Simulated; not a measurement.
CrTe2:

```
CELL_PARAMETERS angstrom
3.86326 0.00000 0.00000
-1.93163 3.34568 0.00000
0.00000 0.00000 6.19955
ATOMIC_POSITIONS crystal
Te 0.66667 0.33333 0.74788
Te 0.33333 0.66667 0.25212
Cr 0.00000 0.00000 0.50000
```

The cell is a database's computed one.

Base run:

- Program: an electronic-structure code
- Functional: PBEsol
- Potentials or basis: all-electron LAPW, scalar-relativistic
- Cutoff: 238 eV (chosen from the basis error)
- Basis error allowed: 0.002 eV/atom
- k mesh: 8 × 8 × 5
- Occupations: fermi-dirac, width 0.05 eV
- Spin: no spin polarisation

Its results: band gap on the k mesh none (metal or under the smearing width); pressure -8.1 GPa; largest force 0.298 eV/Å.

Problem. The run is repeated on the same cell with these changes: spin from no spin polarisation to collinear spin, ferromagnetic start. What comes out?

Solution. Band gap on the k mesh none (metal or under the smearing width); pressure -3.8 GPa; net moment 2.52 μB per cell; site moments Te -0.17; Cr +2.81 μB; largest force 0.237 eV/Å.

Caveats: this functional lacks dispersion, which binds the layers, so the pressure and a relaxed spacing across them are unreliable; a cell with one magnetic atom can't hold antiferromagnetic order, which such compounds often take (some runs).

Time and hardware: of two timed runs behind this (PBEsol single point; inputs of 3 atoms), the shorter needed 25 s of wall time and the longer 54 s, on 4 threads of Intel Xeon at 2.5 GHz (Skylake/Cascade Lake). Launch command: `dft run input.yaml --threads 4 --pin off --max-ram 12288MiB --backend cpu --events-out ev --progress --plain --runs-dir out`. The hosts were shared, and the program was a development build.
